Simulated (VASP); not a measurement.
Crystal: LaFeSi.

```
La Fe Si
1.0
     4.14043    0.00000    0.00000
     0.00000    4.14043    0.00000
     0.00000    0.00000    7.30625
La Fe Si
2 2 2
Direct
  0.00000 0.50000 0.31187
  0.50000 0.00000 0.68813
  0.50000 0.50000 0.00000
  0.00000 0.00000 0.00000
  0.00000 0.50000 0.83433
  0.50000 0.00000 0.16567
```

The cell is a database's computed one.

| Quantity | Value |
| --- | --- |
| Program | VASP 6.6.1 |
| Task | single point |
| Functional | PBE |
| Potentials or basis | VASP PAW PBE potentials, release 64 (La, Fe, Si) |
| Cutoff | 520 eV |
| k mesh | 7 × 7 × 4 |
| Occupations | fermi-dirac, width 0.05 eV |
| Spin | collinear spin, ferromagnetic start |
| Starting moments | [0.0, 0.0, 3.0, 3.0, 0.0, 0.0] μB |

On this cell: pressure -5.1 GPa; largest force 0.888 eV/Å; net moment 0.19 μB per cell; site moments La +0.00; Fe +0.09; Si -0.00 μB; band gap on the k mesh none (metal or under the smearing width).

The same run follows on a disturbed copy (atoms moved at random, drawn with an rms of 0.05 Å):

```
La Fe Si
1.0
     4.14043    0.00000    0.00000
     0.00000    4.14043    0.00000
     0.00000    0.00000    7.30625
La Fe Si
2 2 2
Direct
  0.00210 0.50723 0.31032
  0.50255 0.98559 0.68420
  0.50493 0.51008 0.99766
  0.99114 0.99517 0.99892
  0.00512 0.48846 0.83121
  0.50031 0.99914 0.16071
```

Question: What changes?

Answer: The energy (extrapolated to zero smearing) moves by +5.1 meV/atom; pressure -5.0 GPa; largest force 0.930 eV/Å; net moment 0.23 μB per cell; site moments La +0.00; Fe +0.11; Si -0.01 μB; band gap on the k mesh none (metal or under the smearing width).

Forces on the atoms (eV/Å):
```
La  -0.012 -0.207 -0.512
La  -0.009  0.181  0.511
Fe  -0.123 -0.467 -0.078
Fe   0.370  0.039 -0.142
Si  -0.081  0.177  0.910
Si  -0.145  0.278 -0.688
```

Stress tensor (GPa, compression positive):
```
-4.52  0.04 -0.24
 0.04 -4.65 -0.31
-0.24 -0.31 -5.93
```

Run times: of two timed runs behind this (PBE single point; inputs of 6 atoms), the shorter took 4.1 min of wall time and the longer 13 min, on one MPI rank of Intel Xeon 6975P-C (Granite Rapids). Launch command: `mpirun -np 1 vasp_std > vasp.out`. The hosts were shared with other jobs, which can slow a run.
